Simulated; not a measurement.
The system is TiRu.

```xyz
2
Lattice="3.0670 0.0000 0.0000 0.0000 3.0670 0.0000 0.0000 0.0000 3.0670" Properties=species:S:1:pos:R:3 pbc="T T T"
Ru    0.0000    0.0000    0.0000
Ti    1.5335    1.5335    1.5335
```

| Item | Value |
| --- | --- |
| Program | unnamed code |
| Task | relaxation of cell and atoms |
| Functional | PBEsol0 |
| Potentials or basis | built-in PAW |
| Cutoff | 420 eV (not typed: the program's choice for these potentials) |
| k mesh | 5 × 5 × 5 |
| Occupations | fermi-dirac, width 0.05 eV |
| Spin | no spin polarisation |

At the start: volume 14.42 Å³/atom.

Question: How do energy, volume and symmetry change on relaxing?

Answer: It ends after 4 steps and the volume is 14.02 Å³/atom (-2.8 %); space group Pm-3m (No. 221, to 0.05 Å).

Step by step:
```tsv
step	energy change (eV)	largest force (eV/Å)	volume (Å³)
1	0.0000	0.0000	28.85
2	-0.0182	0.0000	28.08
3	-0.0182	0.0000	28.05
4	-0.0180	0.0000	28.05
```

Final structure:
```xyz
2
Lattice="3.0383 0.0000 0.0000 0.0000 3.0383 0.0000 0.0000 0.0000 3.0383" Properties=species:S:1:pos:R:3 pbc="T T T"
Ru    0.0000    0.0000    0.0000
Ti    1.5191    1.5191    1.5191
```

Caveat: the plane-wave basis is chosen anew once the cell has moved, so the energies of steps on either side of that aren't comparable; the PAW data sets come from PBE, with cores solved anew for the run's functional, which leaves a small shift of forces and pressure.

The PBEsol0 cell relaxation behind this (2 atoms in its input) took 35 s on one NVIDIA H100 GPU, with 2 threads of AMD EPYC 7R13 (Zen 3). The host was shared, so the time is rough. The program was a development build.
